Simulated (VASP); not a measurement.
# HBr (Cmc2_1) in VASP: single point with PBE

Aim: the single point of HBr with PBE.

Program: VASP 6.6.1. These are calculated values, not measurements. Logs are shortened: lines on timing, memory, paths and dates and some standing lists are left out, and cuts for length are marked.

## (1) Starting point

The structure is orthorhombic, space group Cmc2_1 (No. 36). Conventional cell: a = 6.508 Å, b = 5.409 Å, c = 5.452 Å, α = 90.00°, β = 90.00°, γ = 90.00°. Around H (site symmetry m) lie 1 Br at 1.45 Å. Around Br (site symmetry m) lie 1 H at 1.45 Å.

The cell comes from a database or a generator and needn't be the stable form of this composition.

## (2) Single point, PBE

File INCAR:

```
SYSTEM = HBr
PREC     = Accurate       ! precision mode
ENCUT    = 520            ! plane-wave cutoff, eV
EDIFF    = 1E-6           ! SCF threshold, eV
ISMEAR   = 0              ! smearing method
SIGMA    = 0.1            ! smearing width, eV
LREAL    = .False.        ! projectors in reciprocal space
LASPH    = .True.         ! aspherical terms in the spheres
NELM     = 100            ! most SCF steps
ALGO     = Normal         ! electronic algorithm
ISIF     = 2              ! what is computed and relaxed
LWAVE    = .False.        ! write WAVECAR
LCHARG   = .False.        ! write CHGCAR
GGA      = PE             ! functional
NBANDS   = 16             ! bands
```

File KPOINTS:

```
regular mesh
0
Gamma
  4 4 4
  0 0 0
```

File POSCAR:

```
HBr
1.0
    3.2539240000     -2.7044310000      0.0000000000
    3.2539240000      2.7044310000      0.0000000000
    0.0000000000      0.0000000000      5.4523060000
H Br
2 2
Direct
    0.9440700000      0.0559300000      0.6817120000
    0.0559300000      0.9440700000      0.1817120000
    0.7513660000      0.2486340000      0.4972880000
    0.2486340000      0.7513660000      0.9972880000
```

Potentials or basis: VASP PAW PBE potentials, release 64 (H, Br).

Started as:

```bash
> cat potpaw_PBE.64/H/POTCAR potpaw_PBE.64/Br/POTCAR > POTCAR
> mpirun -np 1 vasp_std > vasp.out
```

OUTCAR:

```text
SYSTEM = HBr
   PREC = Accurate
   ENCUT = 520
   EDIFF = 1E-6
   ISMEAR = 0
   LREAL = .False.
   LASPH = .True.
   NELM = 100
   ISIF = 2
   GGA = PE

 ion  position               nearest neighbor table
   1  0.944  0.056  0.682-   3 1.45
   2  0.056  0.944  0.182-   4 1.45
   3  0.751  0.249  0.497-   1 1.45
   4  0.249  0.751  0.997-   2 1.45

  LATTYP: Found a base centered orthorhombic cell.
 ALAT       =     5.4088620000
 B/A-ratio  =     1.2031824809
 C/A-ratio  =     1.0080320038

  Lattice vectors:

 A1 = (  -3.2539240000,  -2.7044310000,   0.0000000000)
 A2 = (   3.2539240000,  -2.7044310000,   0.0000000000)
 A3 = (   0.0000000000,   0.0000000000,   5.4523060000)

Analysis of symmetry for initial positions (statically):
=====================================================================
 Subroutine PRICEL returns:
 Original cell was already a primitive cell.

 Routine SETGRP: Setting up the symmetry group for a
 base centered orthorhombic supercell.

 Subroutine GETGRP returns: Found  4 space group operations
 (whereof  2 operations were pure point group operations)
 out of a pool of  8 trial point group operations.

The static configuration has the point symmetry C_1h.
 The point group associated with its full space group is C_2v.

Analysis of symmetry for dynamics (positions and initial velocities):
=====================================================================
 Subroutine PRICEL returns:
 Original cell was already a primitive cell.

 Routine SETGRP: Setting up the symmetry group for a
 base centered orthorhombic supercell.

 Subroutine GETGRP returns: Found  4 space group operations
 (whereof  2 operations were pure point group operations)
 out of a pool of  8 trial point group operations.

The dynamic configuration has the point symmetry C_1h.
 The point group associated with its full space group is C_2v.

 Subroutine INISYM returns: Found  4 space group operations
 (whereof  2 operations are pure point group operations),
 and found     1 'primitive' translations

----------------------------------------------------------------------------------------

                                     Primitive cell

  volume of cell :      95.9607

  direct lattice vectors                    reciprocal lattice vectors
     3.253924000 -2.704431000  0.000000000     0.153660626 -0.184881774  0.000000000
     3.253924000  2.704431000  0.000000000     0.153660626  0.184881774  0.000000000
     0.000000000  0.000000000  5.452306000     0.000000000  0.000000000  0.183408635

  length of vectors
     4.231071783  4.231071783  5.452306000     0.240401452  0.240401452  0.183408635

  position of ions in fractional coordinates (direct lattice)
     0.944070000  0.055930000  0.681712000
     0.055930000  0.944070000  0.181712000
     0.751366000  0.248634000  0.497288000
     0.248634000  0.751366000  0.997288000

  ion indices of the primitive-cell ions
   primitive index   ion index
                 1           1
                 2           2
                 3           3
                 4           4

----------------------------------------------------------------------------------------

 KPOINTS: regular mesh

Automatic generation of k-mesh.
 Grid dimensions read from file:
 generate k-points for:    4    4    4

 Generating k-lattice:

  Cartesian coordinates                     Fractional coordinates (reciprocal lattice)
     0.038415157 -0.046220443  0.000000000     0.250000000  0.000000000  0.000000000
     0.038415157  0.046220443  0.000000000     0.000000000  0.250000000  0.000000000
     0.000000000  0.000000000  0.045852159     0.000000000  0.000000000  0.250000000

  Length of vectors
     0.060100363  0.060100363  0.045852159

  Shift w.r.t. Gamma in fractional coordinates (k-lattice)
     0.000000000  0.000000000  0.000000000

 Subroutine IBZKPT returns following result:
 ===========================================

 Found     21 irreducible k-points:

 Following reciprocal coordinates:
            Coordinates               Weight
  0.000000  0.000000  0.000000      1.000000
  0.250000  0.000000  0.000000      4.000000
  0.500000  0.000000  0.000000      2.000000
  0.250000  0.250000  0.000000      2.000000
  0.500000  0.250000  0.000000      4.000000
 -0.250000  0.250000  0.000000      2.000000
[... 13 lines left out ...]
 -0.250000  0.250000  0.500000      2.000000
  0.500000  0.500000  0.500000      1.000000
   k-points           NKPTS =     21   k-points in BZ     NKDIM =     21   number of bands    NBANDS=     16
   number of dos      NEDOS =    301   number of ions     NIONS =      4
   total plane-waves  NPLWV =  43008
   dimension x,y,z NGX =    32 NGY =   32 NGZ =   42
   dimension x,y,z NGXF=    64 NGYF=   64 NGZF=   84
   ions per type =               2   2
   NGX,Y,Z   is equivalent  to a cutoff of  12.57, 12.57, 12.81 a.u.
   NGXF,Y,Z  is equivalent  to a cutoff of  25.15, 25.15, 25.61 a.u.
 SYSTEM =  HBr
   PREC   = accura    normal or accurate (medium, high low for compatibility)
   ISTART =      0    job   : 0-new  1-cont  2-samecut
   ICHARG =      2    charge: 1-file 2-atom 10-const
   ISPIN  =      1    spin polarized calculation?
   LNONCOLLINEAR =      F non collinear calculations
   LSORBIT =      F    spin-orbit coupling
   LASPH  =      T    aspherical Exc in radial PAW
   ENCUT  =  520.0 eV  38.22 Ry    6.18 a.u.   7.87  7.87 10.14*2*pi/ulx,y,z
   NELM   =    100;   NELMIN=  2; NELMDL= -5     # of ELM steps
   EDIFF  = 0.1E-05   stopping-criterion for ELM
   LREAL  =      F    real-space projection
   EDIFFG = 0.1E-04   stopping-criterion for IOM
   NSW    =      0    number of steps for IOM
   IBRION =     -1    ionic relax: 0-MD 1-quasi-New 2-CG
   NFREE  =      0    steps in history (QN), initial steepest desc. (CG)
   ISIF   =      2    stress and relaxation
   ISYM   =      2    0-nonsym 1-usesym 2-fastsym
   POTIM  = 0.5000    time-step for ionic-motion
   TEBEG  =    0.0;   TEEND  =   0.0 temperature during run
   PSTRESS=    0.0 pullay stress
   NELECT =      16.0000    total number of electrons
   NUPDOWN=      -1.0000    fix difference up-down
   EMIN   =  10.00;   EMAX   =-10.00  energy-range for DOS
   EFERMI =   0.00;   METHOD = LEGACY
   ISMEAR =     0;   SIGMA  =   0.10  broadening in eV -4-tet -1-fermi 0-gaus
   EFERMI_NEDOS =   21; number of points for ismear=-14 and -15
   IALGO  =     38    algorithm
   IMIX   =      4    mixing-type and parameters
     AMIX     =   0.40;   BMIX     =  1.00
     AMIX_MAG =   1.60;   BMIX_MAG =  1.00
  volume/ion in A,a.u.               =      23.99       161.89
  Fermi-wavevector in a.u.,A,eV,Ry     =   0.901053  1.702743 11.046522  0.811896
  Thomas-Fermi vector in A             =   2.024086
   LORBIT       =      0    0 simple, 1 ext, 2 COOP (PROOUT), +10 PAW based schemes
   GGA     = PE    functional components
   LHFCALC =     F    Hartree Fock is set to
   AEXX    =    0.0000 exact exchange contribution
   IVDW    =     0    specifies the selected vdW correction
   LEPSILON=     F    determine dielectric tensor
   LRPA    =     F    only Hartree local field effects (RPA)
 non-spin polarized calculation
 Gauss-broadening in eV      SIGMA  =   0.10
  energy-cutoff  :      520.00
  volume of cell :       95.96
 maximum number of plane-waves:      2604
   NGX = 15   NGY = 15   NGZ = 21

 number of electron      16.0000004 magnetization

 Free energy of the ion-electron system (eV)
  ---------------------------------------------------
  ext. energy  EPLUGINS =         0.00000000
  ---------------------------------------------------
  free energy    TOTEN  =       -11.03316153 eV

  energy without entropy =      -11.03316153  energy(sigma->0) =      -11.03316153

 E-fermi :  -1.7953     XC(G=0):  -6.9983

 val. band max:       -2.2399955341   @ k =   0.0000   0.0000   0.0000
 cond. band min:       2.4920544980   @ k =   0.0000   0.0000   0.0000
 fundamental gap:      4.7320500321
 Fermi energy:        -1.7953360899

 k-point     1 :       0.0000    0.0000    0.0000
  band No.  band energies     occupation
      1     -16.2895      2.00000
      2     -15.6638      2.00000
      3      -6.8432      2.00000
      4      -6.1974      2.00000
      5      -2.7834      2.00000
      6      -2.6190      2.00000
[... 8 lines left out ...]
     15       9.8866      0.00000
     16      10.4136      0.00000

 k-point     2 :       0.2500    0.0000    0.0000
  band No.  band energies     occupation
      1     -16.1963      2.00000
      2     -15.7043      2.00000
      3      -6.7843      2.00000
      4      -6.2170      2.00000
      5      -3.1790      2.00000
      6      -2.9573      2.00000
[... 8 lines left out ...]
     15       9.2609      0.00000
     16       9.5563      0.00000

 k-point     3 :       0.5000    0.0000    0.0000
  band No.  band energies     occupation
      1     -16.0703      2.00000
      2     -15.7773      2.00000
      3      -6.7396      2.00000
      4      -6.2217      2.00000
      5      -3.5363      2.00000
      6      -3.3034      2.00000
[... 8 lines left out ...]
     15       8.3701      0.00000
     16       9.0131      0.00000

 k-point     4 :       0.2500    0.2500    0.0000
  band No.  band energies     occupation
      1     -16.1800      2.00000
      2     -15.6605      2.00000
      3      -6.7132      2.00000
      4      -6.4006      2.00000
      5      -3.2331      2.00000
      6      -2.8516      2.00000
[... 8 lines left out ...]
     15       9.0193      0.00000
     16      10.4370      0.00000

 k-point     5 :       0.5000    0.2500    0.0000
  band No.  band energies     occupation
      1     -16.0701      2.00000
      2     -15.7160      2.00000
      3      -6.7009      2.00000
      4      -6.3636      2.00000
      5      -3.6720      2.00000
      6      -3.1766      2.00000
[... 8 lines left out ...]
     15       9.0545      0.00000
     16      10.2576      0.00000

 k-point     6 :      -0.2500    0.2500    0.0000
  band No.  band energies     occupation
      1     -16.0818      2.00000
      2     -15.7652      2.00000
      3      -6.7496      2.00000
      4      -6.1856      2.00000
      5      -3.4023      2.00000
      6      -3.3679      2.00000
[... 8 lines left out ...]
     15       8.8062      0.00000
     16       9.3799      0.00000
[... 210 lines left out ...]
 k-point    18 :       0.2500    0.2500    0.5000
  band No.  band energies     occupation
      1     -15.9281      2.00000
      2     -15.9281      2.00000
      3      -6.4767      2.00000
      4      -6.4767      2.00000
      5      -3.4064      2.00000
      6      -3.4064      2.00000
[... 8 lines left out ...]
     15       8.6525      0.00000
     16       8.6525      0.00000

 k-point    19 :       0.5000    0.2500    0.5000
  band No.  band energies     occupation
      1     -15.8925      2.00000
      2     -15.8925      2.00000
      3      -6.6237      2.00000
      4      -6.6237      2.00000
      5      -3.2883      2.00000
      6      -3.2883      2.00000
[... 8 lines left out ...]
     15       9.6160      0.00000
     16       9.6160      0.00000

 k-point    20 :      -0.2500    0.2500    0.5000
  band No.  band energies     occupation
      1     -15.9205      2.00000
      2     -15.9205      2.00000
      3      -6.6806      2.00000
      4      -6.6806      2.00000
      5      -2.9304      2.00000
      6      -2.9304      2.00000
[... 8 lines left out ...]
     15       9.6434      0.00000
     16       9.6434      0.00000

 k-point    21 :       0.5000    0.5000    0.5000
  band No.  band energies     occupation
      1     -15.8647      2.00000
      2     -15.8647      2.00000
      3      -6.5363      2.00000
      4      -6.5363      2.00000
      5      -3.3787      2.00000
      6      -3.3787      2.00000
[... 8 lines left out ...]
     15       9.3686      0.00000
     16       9.3686      0.00000

------------------------ aborting loop because EDIFF is reached ----------------------------------------

  FORCE on cell =-STRESS in cart. coord.  units (eV):
  Direction    XX          YY          ZZ          XY          YZ          ZX
  --------------------------------------------------------------------------------------
  -------------------------------------------------------------------------------------
  Total        0.4039827      0.6851607      0.6882314      0.0000000      0.0000000      0.0000000
  in kB        6.7449665     11.4395647     11.4908336      0.0000000      0.0000000      0.0000000
  external PRESSURE =       9.8917883 kB  Pullay stress =       0.0000000 kB

 VOLUME and BASIS-vectors are now :
 -----------------------------------------------------------------------------
  energy-cutoff  :      520.00
  volume of cell :       95.96
      direct lattice vectors                 reciprocal lattice vectors
     3.253924000 -2.704431000  0.000000000     0.153660626 -0.184881774  0.000000000
     3.253924000  2.704431000  0.000000000     0.153660626  0.184881774  0.000000000
     0.000000000  0.000000000  5.452306000     0.000000000  0.000000000  0.183408635

 POSITION                                       TOTAL-FORCE (eV/Angst)
 -----------------------------------------------------------------------------------
      3.25392     -2.40191      3.71690         0.000000     -0.205084      0.214514
      3.25392      2.40191      0.99075         0.000000      0.205084      0.214514
      3.25392     -1.35960      2.71137         0.000000      0.177509     -0.214514
      3.25392      1.35960      5.43752         0.000000     -0.177509     -0.214514
 -----------------------------------------------------------------------------------
    total drift:                                0.000000     -0.000000      0.000429

  FREE ENERGIE OF THE ION-ELECTRON SYSTEM (eV)
  ---------------------------------------------------
  free  energy   TOTEN  =       -11.0331615279 eV

  energy  without entropy=      -11.0331615279  energy(sigma->0) =      -11.03316153
```

Wall time 14 s (1 thread of Intel Xeon 6975P-C (Granite Rapids), shared host); peak memory 0.19 GiB.

Results:

* Free energy: -11.0332 eV
* Pressure: 1.0 GPa
* Largest force: 0.297 eV/Å
* Band gap on the k mesh: 4.73 eV, direct

Forces on the atoms (eV/Å):
```
H    0.000 -0.205  0.215
H    0.000  0.205  0.215
Br   0.000  0.178 -0.215
Br   0.000 -0.178 -0.215
```
